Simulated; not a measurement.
# CeIn3 (Pm-3m): phonons with PBE

Aim: the phonons of CeIn3 with PBE.

Program: an electronic-structure code. These are calculated values, not measurements. Logs are shortened: lines on timing, memory, paths and dates and some standing lists are left out, and cuts for length are marked.

### 1 The crystal as given

Symmetry: Pm-3m, No. 221, cubic system. Conventional cell: a = 4.691 Å, b = 4.691 Å, c = 4.691 Å, α = 90.00°, β = 90.00°, γ = 90.00°. Ce (site symmetry m-3m) has 12 In at 3.32 Å as nearest neighbours. Around In (site symmetry 4/mmm) lie 4 Ce at 3.32 Å and 8 In at 3.32 Å.

### 2 Phonons, PBE, collinear spin, ferromagnetic start

input.yaml reads:

```yaml
crystal:
  lattice:
    - [4.69074, 0.0, 0.0]
    - [0.0, 4.69074, 0.0]
    - [0.0, 0.0, 4.69074]
  atoms:
    - { symbol: Ce, position: [0.0, 0.0, 0.0], spin: 1.0 }
    - { symbol: In, position: [0.5, 0.5, 0.0] }
    - { symbol: In, position: [0.5, 0.0, 0.5] }
    - { symbol: In, position: [0.0, 0.5, 0.5] }
hamiltonian:
  xc: pbe
  pseudopotentials: { kind: paw }
magnetization:
  spin_polarized: true
kpoints:
  mp_grid: { grid: [5, 5, 5] }
scf:
  occupations: { method: fermi_dirac, width: 0.05 }
phonons:
  method: dfpt
```

Potentials or basis: built-in PAW.

Launch:

```bash
$ dft run input.yaml --threads 2 --pin off --max-ram 5632MiB --backend cpu --events-out ev --progress --plain --runs-dir out
```

What it wrote:

```text
Warning: RAYON_NUM_THREADS=2 ignored (pool sized by the plan → 2); use --threads N
band count auto-derived: 36 (N_el = 51.0; filled up to band 26; 32 by the electrons, moments and atoms)
zone centre: on kpoints.mp_grid the ground state, and the responses unless they are solved on pairs of k-points, stand on 27 of the mesh's 125 k-points, reduced under 8 symmetry operations, with k and −k counted as one. Each operation leaves every solved displacement unchanged or reverses it
Engine: dft, x86_64-unknown-linux-gnu
Pseudopotentials: kind: paw
Pseudopotential: Ce, paw, valence charge 12, recommended cutoff 420 eV (normal), Ce.paw
Pseudopotential: In, paw, valence charge 13, recommended cutoff 420 eV (normal), In.paw
Functional definition: PBE
  parameter kappa = 0.804
  parameter beta = 0.06672455060314922
  exchange = pbe_x(kappa = kappa, mu = beta*pi^2/3)
  correlation = pbe_c(beta = beta)
Crystal: 4 atoms, lattice volume = 103.211 Å³
Basis set: ecut = 420 eV, 2007 PW (Γ), exchange–correlation on 64×64×64 points (8 copies of the dense FFT grid, shifted against one another)
Bands: 36, of which v1, the nominal top of the filled ones, is band 26 counted from 1 (25 counted from 0)
Symmetry: 48 space group operations
Space group: Pm-3m (ITA 221), of the structure as read, at distance tolerance 4.7e-5 Å
Magnetic group: BNS 221.92 (UNI 1594), of the structure as read, at distance tolerance 4.7e-5 Å
k-points: 10 of 125
Non-local potential: Ce, projectors of the file, l = 0: 3, l = 1: 2, l = 2: 2, l = 3: 3
Non-local potential: In, projectors of the file, l = 0: 2, l = 1: 2, l = 2: 2, l = 3: 2
PAW form: soft (Blöchl's): semilocal exchange-correlation on the pseudo side does not see the compensation charge
PAW one-centre angular grid: Ce, 590 points (default); XC on 64 Gauss nodes
PAW one-centre angular grid: In, 590 points (default); XC on 64 Gauss nodes
Initial density: superposition of atomic densities (chi_scale 0.1, normalization cell, long waves kept (reshape's long-wave potential 0.00 eV rms))
Starting moments: Σ|m| = 1 μB on 1 of 4 sites
Initial wavefunctions: pseudopotential atomic-orbital guess
Functional: x = pbe(κ = 0.804, μ = 0.2195149727645171), c = pbe(β = 0.06672455060314922)
SCF 1 converged in 12 iterations: F = -23370.862056 eV  dr2 = 7.76e-9
a single point of the input's cell can leave the moments in the input for a lower state (scf.lower_state_search): this run first made a single point of its cell. This run's own SCFs start from the density of the state that the single point found, with the moments in the input. The single point stayed on the moments in the input.
k-points: 27 of 125 (irreducible under 8 space group operations)
Initial density: read from a saved state, or passed on in memory by an earlier SCF of this step, an earlier step, the calling program or the single point that the run made first
Stability of the state it starts from, as read at its close in the collinear treatment: not read negative (Ritz values of 1 − χ₀K, real part plus size of imaginary part, from 0.95 to 1.1, by its mixing steps under the symmetry group of the SCF that read it); its run was given moments
Starting moments: Σ|m| = 1 μB on 1 of 4 sites; this step starts from the density that it was given
iter 1 solved again at ethr=1.15e-8 eV; its pass at ethr=3.10e-3 eV (dr2=5.88e-6 eV) is discarded
SCF iter   1: F=—  HF=-23370.862055 eV  |F-HF|=—  |Δ(HF+E_count)|=         —  Δρ=3.92e-7 (↑3.92e-7 ↓1.22e-7)  dr2=2.10e-10  dr2_m=3.92e-11  M=0.554 μB ∫|m|=0.625 μB  β_m=0.65  ethr=1.15e-8  ⟨swp⟩=3.7  Hψ=13650  notcnv=0
eigensolver tolerance schedule: the retry pair's looser diagonalisation over-reported the residual by 28052.03 of it (diagonalisation noise at 0.12 of the residual, at the tolerance the schedule requests for it); recorded, not acted on — ethr = c·dr2/N_el stays at c = 1.0e-1
preconditioner: auto → Kerker (q_TF=auto, 2.426 Å⁻¹)  [metal: Δε(μ)=0.024 eV  Ē_g=12.785 eV  σ=0.050 eV  W_gap=0.12  n_scr=26 (ndim 8)  ℏωp=25.6 eV  f_vac=0.001  D(μ)=6.95/eV (n_scr^D=80)]
spin=Collinear: Kerker preconditioning applied to the charge; magnetization (m = ρ↑ − ρ↓) channel mixes plain (no charge-response kernel on spin).
SCF iter   2: F=—  HF=-23370.862056 eV  |F-HF|=—  |Δ(HF+E_count)|=   1.45e-6  Δρ=1.06e-7 (↑1.06e-7 ↓8.59e-8)  dr2=4.41e-11  dr2_m=7.73e-13  M=0.554 μB ∫|m|=0.625 μB  β_m=0.48  ethr=1.00e-12  ⟨swp⟩=3.1  Hψ=4942  notcnv=0
SCF iter   3: F=—  HF=-23370.862056 eV  |F-HF|=—  |Δ(HF+E_count)|=  3.64e-12  Δρ=7.57e-8 (↑7.57e-8 ↓5.77e-8)  dr2=2.60e-11  dr2_m=3.28e-13  M=0.554 μB ∫|m|=0.625 μB  β_m=0.74  ethr=1.00e-12  ⟨swp⟩=1.0  Hψ=1944  notcnv=0
SCF iter   4: F=—  HF=-23370.862056 eV  |F-HF|=—  |Δ(HF+E_count)|=  1.46e-11  Δρ=6.61e-8 (↑6.61e-8 ↓2.10e-8)  dr2=3.82e-12  dr2_m=1.20e-12  M=0.554 μB ∫|m|=0.625 μB  β_m=0.79  ethr=1.00e-12  ⟨swp⟩=1.0  Hψ=1944  notcnv=0
SCF iter   5: F=-23370.862056 eV  HF=-23370.862056 eV  |F-HF|=1.46e-11  |Δ(HF+E_count)|=  1.09e-11  Δρ=4.44e-8 (↑4.44e-8 ↓1.14e-8)  dr2=3.18e-12  dr2_m=3.27e-13  M=0.554 μB ∫|m|=0.625 μB  ethr=1.00e-12  ⟨swp⟩=4.0  Hψ=8140  notcnv=0
SCF 2 converged in 5 iterations: F = -23370.862056 eV  dr2 = 3.18e-12
DFPT response loops at Γ: preconditioner auto → Kerker (q_TF=auto, 2.426 Å⁻¹) (partly filled bands, converged f_vac=0.001); β = 1.00, the filter's whole step (`scf.mixing.beta` (0.30) is not read by the response loops under this deck's `scf.mixing.preconditioner`; to damp them name `kerker` or `kerker_dos`, under which they read `scf.mixing.beta`, and type it under 1.00, their step now; both keys bind the ground state too); Broyden in place of MSR1
SCF converged after 5 iterations
Magnetization: 0.5540 μB (25.7770 up, 25.2230 down)
Absolute magnetization: 0.6236 μB (∫|ρ↑−ρ↓|, with the PAW one-centre terms)
Spin contamination: 0.0202 ħ² per cell (⟨S²⟩ above its minimum at these occupations)
Per-site moments (μB) at R_I (Å): [(0.5618342279223717, 1.3682023008979816), (-0.00640907795908337, 1.3682023008979816), (-0.006409077959083416, 1.3682023008979816), (-0.006409077959083392, 1.3682023008979816)]
Free energy (F): -23370.862056 eV
Harris-Foulkes:  -23370.862056 eV  (|F-HF|=1.46e-11)
Internal energy: -23370.804784 eV  (E = F + TS)
E sigma→0 (E₀):  -23370.833420 eV
Entropy (-TS):   -0.057272 eV (-14.318 meV/atom)
Fermi energy:    11.803776 eV
--- Per-component energies (eV) ---
  E_band       = -32.951522
  E_kinetic    = 1099.657590
  E_local      = -3501.869428  (includes V_loc(G=0)·N_el)
  E_nonlocal   = 1054.799224
  E_hartree    = 1364.922159
  E_xc         = -872.109597
  E_vxc        = -549.363433  (∫ρ·V_xc dr)
  E_paw        = -17937.597961  (= ΣΔE_a)
  E_vpaw       = -866.019865  (= ΣTr[D̂ρ^β])
  E_aug_tail   = 0.000077  (compensation charges beyond the density's cutoff)
  E_ewald      = -4578.606847
  E_smearing   = -0.057272  (= −TS)
  E_closure    = 0.000000  (closes the sum)
  Σ components = -23370.862056   (vs F -23370.862056, Δ=0.00e0)
--- Band table (eV; the first three rows and the last of 54) ---
  k-point 0 ↑: bands = ["-22.8250", "-5.6221", "-5.6221", "-5.6221", "-2.6127", "-2.6127", "-2.6127", "-2.6048", "-2.4438", "-2.4438", "-2.3273", "-2.3273", "-2.3273", "-2.2408", "-2.2408", "-2.0976", "-2.0789", "-2.0789", "-2.0789", "3.2825", "9.0169", "9.0169", "10.7750", "10.7750", "10.7750", "11.8223", "11.8223", "11.8223", "12.2391", "12.4539", "12.4539", "12.4539", "14.0546", "14.0546", "14.0546", "15.5220"]
  k-point 1 ↑: bands = ["-22.8236", "-5.6781", "-5.6332", "-5.6332", "-2.6025", "-2.5645", "-2.5621", "-2.5621", "-2.4275", "-2.4121", "-2.3374", "-2.3064", "-2.3064", "-2.2638", "-2.2403", "-2.1310", "-2.1310", "-2.1220", "-2.0788", "3.6250", "7.8554", "9.2410", "10.7223", "10.7223", "11.4743", "11.7259", "11.8179", "11.8179", "12.2362", "12.3328", "12.3328", "12.5464", "13.6902", "13.8902", "13.8902", "14.0785"]
  k-point 2 ↑: bands = ["-22.8215", "-5.7652", "-5.6506", "-5.6506", "-2.5842", "-2.4746", "-2.4322", "-2.4322", "-2.4011", "-2.3556", "-2.3413", "-2.3280", "-2.2860", "-2.2860", "-2.2500", "-2.2500", "-2.2428", "-2.1777", "-2.0788", "4.5696", "6.1424", "9.8741", "10.5558", "10.5558", "11.1338", "11.8384", "11.8384", "12.0371", "12.1935", "12.1935", "12.2317", "12.5676", "13.4348", "14.1183", "14.1471", "14.1471"]
  k-point 26 ↓: bands = ["-22.5482", "-5.5164", "-5.4986", "-5.4986", "-2.5128", "-2.4812", "-2.4812", "-2.4578", "-2.4378", "-2.4378", "-2.4086", "-2.3171", "-2.2946", "-2.2946", "-2.2769", "-2.2769", "-2.1377", "-2.1377", "-2.1053", "6.3094", "7.1898", "7.1898", "9.2793", "10.4280", "10.6056", "10.6056", "12.4337", "12.4337", "12.4451", "12.4887", "12.5107", "12.5107", "12.5766", "15.2681", "15.2681", "15.9237"]
--- Phonons (Γ-DFPT): 3 representative perturbations + reference, on 27 of 125 k-points (Σ response iterations 9) ---
  k mesh reduced under 8 symmetry operations, with k and −k counted as one. Each operation leaves every solved displacement unchanged or reverses it
  ASR residual: 1.381e-3 → 0.000e0 eV/Å²; symmetrization residual: 6.336e-5 eV/Å²
  ASR residual per site (eV/Å²): 1.38e-3 2.19e-4 2.19e-4 2.19e-4
  Γ frequencies (cm⁻¹): 0.00 0.00 0.00 83.13 83.13 83.13 93.24 93.24 93.24 146.23 146.23 146.23
  non-analytic LO–TO correction: not included (Born effective charges unavailable; polar crystals: no LO–TO splitting at Γ)
```

Run time: 30 s. Hardware: 2 threads of Intel Xeon 6975P-C (Granite Rapids), shared host; peak memory 1 GiB.

Results:

| Quantity | Value |
| --- | --- |
| Free energy | -23370.8621 eV |
| Band gap on the k mesh | none (metal or under the smearing width) |
| Net moment | 0.55 μB per cell |
| Absolute moment | 0.62 μB per cell |
| Site moments | Ce +0.56; In -0.01 μB |

Levels at points of the mesh, in eV from the Fermi level:
Spin up:
| k point | band 24 | band 25 | band 26 | band 27 | band 28 | band 29 |
| --- | --- | --- | --- | --- | --- | --- |
| (0.00, 0.00, 0.00) | -1.03 | -1.03 | 0.02 | 0.02 | 0.02 | 0.44 |
Spin down:
```
           k point  band 22  band 23  band 24  band 25  band 26  band 27  band 28  band 29
(0.00, 0.00, 0.00)    -2.77    -1.01    -1.01    -1.01     0.50     0.50     0.50     0.64
```

Caveat: the magnetic or orbital state may not be the lowest; this version of the program is known to err on some quantities of such runs, which are left out of the summary and shouldn't be taken from the log; spin-orbit coupling is left out, which moves the levels of the heavy elements; without U or exact exchange the f levels are misplaced, which can close gaps and shift moments and volumes.
